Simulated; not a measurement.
**CuF2 under changes of volume**

One of the cells (16.882 Å³/atom); the others are scaled copies at fixed shape and fractional positions:

```
Cu F
1.0
     3.74701    0.00000    0.00000
     0.00000    3.74701    0.00000
     0.00000    0.00000    3.60731
Cu F
1 2
Direct
  0.00000 0.00000 0.00000
  0.00000 0.50000 0.00000
  0.50000 0.00000 0.00000
```

The cell comes from a database or a generator and needn't be the stable form of this composition.

```yaml
Program: an electronic-structure code
Functional: LDA
Potentials_or_basis: built-in PAW
Cutoff: "420 eV (not typed: the program's choice for these potentials)"
k_mesh: 7 × 7 × 7
Occupations: fermi-dirac, width 0.05 eV
Spin: no spin polarisation
```

```tsv
volume (Å³/atom)	energy over the lowest point (meV/atom)	pressure (GPa)
15.869	0.00	-2.7
16.207	?	?
16.545	18.06	-5.7
16.882	31.32	-6.9
17.220	46.95	-7.9
17.558	64.71	-8.8
17.895	84.31	-9.7
```

Problem. What does the run at 16.207 Å³/atom give?

Solution. Energy over the lowest point 7.54 meV/atom; pressure -4.3 GPa.

Worked out: A Birch-Murnaghan fit of order 3 (a polynomial in V^(-2/3)) to the other rows has no minimum within the range. It gives 7.51 meV/atom at 16.207 Å³/atom, against the run's 7.54, and -dE/dV = -4.3 GPa, against -4.3.

Energies are extrapolated to zero smearing.

Caveats: an odd number of electrons without spin polarisation forces a metal; a magnetic or distorted state may lie lower; the run has no spin polarisation; the PAW data sets come from PBE, with cores solved anew for the run's functional, which leaves a small shift of forces and pressure.

Cost: 7 timed runs behind this (LDA single point; inputs of 3 atoms) needed 1.3 to 1.9 s of wall time each (median 1.4 s), on 2 threads of AMD EPYC 7R43 (Zen 3). Launch command: `dft run input.yaml --threads 2 --pin off --max-ram 5632MiB --backend cpu --events-out ev --progress --plain --runs-dir out`. The hosts were shared with other jobs. The program was a development build.
